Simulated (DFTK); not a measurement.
The system is SiRu.

```xyz
2
Lattice="2.9161 0.0000 0.0000 0.0000 2.9161 0.0000 0.0000 0.0000 2.9161" Properties=species:S:1:pos:R:3 pbc="T T T"
Ru    0.0000    0.0000    0.0000
Si    1.4581    1.4581    1.4581
```

The cell comes from a database or a generator and needn't be the stable form of this composition.

| Item | Value |
| --- | --- |
| Program | DFTK 0.8.2 |
| Task | single point |
| Functional | PBEsol |
| Potentials or basis | dojo.nc.sr.pbesol.v0_4_1.standard.upf (PBEsol) |
| Cutoff | 1143 eV |
| k mesh | 9 × 9 × 9 |
| Occupations | fermi-dirac, width 0.05 eV |
| Spin | no spin polarisation |

On this cell: pressure -1.3 GPa; largest force zero by symmetry; band gap on the k mesh none (metal or under the smearing width).

The same run follows on a disturbed copy (atoms moved at random, drawn with an rms of 0.05 Å):

```xyz
2
Lattice="2.9161 0.0000 0.0000 0.0000 2.9161 0.0000 0.0000 0.0000 2.9161" Properties=species:S:1:pos:R:3 pbc="T T T"
Ru   -0.0197   -0.0371   -0.0219
Si    1.4469    1.4952    1.4865
```

Question: What does the disturbed cell give?

Answer: The energy (extrapolated to zero smearing) moves by +10.1 meV/atom; pressure -0.5 GPa; largest force 0.448 eV/Å; band gap on the k mesh none (metal or under the smearing width).

Forces in eV/Å, atoms in the order of the input:
```
Ru   0.043  0.368  0.251
Si  -0.043 -0.368 -0.251
```

Stress tensor (GPa, compression positive):
```
-0.47  0.17  0.11
 0.17 -0.64  0.98
 0.11  0.98 -0.54
```

Time and hardware: of two timed runs behind this (PBEsol single point; inputs of 2 atoms), the shorter needed 1.8 min of wall time and the longer 30 min, on one thread of Intel Xeon Platinum 8259CL (Skylake/Cascade Lake). Launch command: `julia --threads=1 run.jl`. The hosts were shared with other jobs.
